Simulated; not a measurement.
Si2W: the effect of functional

Crystal: Si2W.

```
CELL_PARAMETERS angstrom
-1.60690 1.60690 3.91495
1.60690 -1.60690 3.91495
1.60690 1.60690 -3.91495
ATOMIC_POSITIONS crystal
W 0.00000 0.00000 0.00000
Si 0.66530 0.66530 0.00000
Si 0.33470 0.33470 0.00000
```

Alike in all runs:

```yaml
Program: an electronic-structure code
Task: band structure
Potentials_or_basis: all-electron LAPW, scalar-relativistic
Cutoff: 218 eV (chosen from the basis error)
Basis_error_allowed: 0.002 eV/atom
k_mesh: 12 × 12 × 12
Occupations: fermi-dirac, width 0.05 eV
Spin: no spin polarisation
```

Q: One run gave: pressure -1.3 GPa; largest force 0.02 eV/Å. Which functional did it use?
A. r2SCAN
B. PBEsol
C. LDA

A: A.

| functional | pressure (GPa) | largest force (eV/Å) |
| --- | --- | --- |
| PBEsol | -2.0 | 0.02 |
| LDA | -5.8 | 0.05 |
| r2SCAN | -1.3 | 0.02 |

Runs at the PBE level aren't shown here.

Run times: 3 timed runs behind this (inputs of 3 atoms) needed 37 to 44 s of wall time each, on 2 threads of Arm Neoverse V1. The hosts were shared, so the times are rough. The program was a development build.
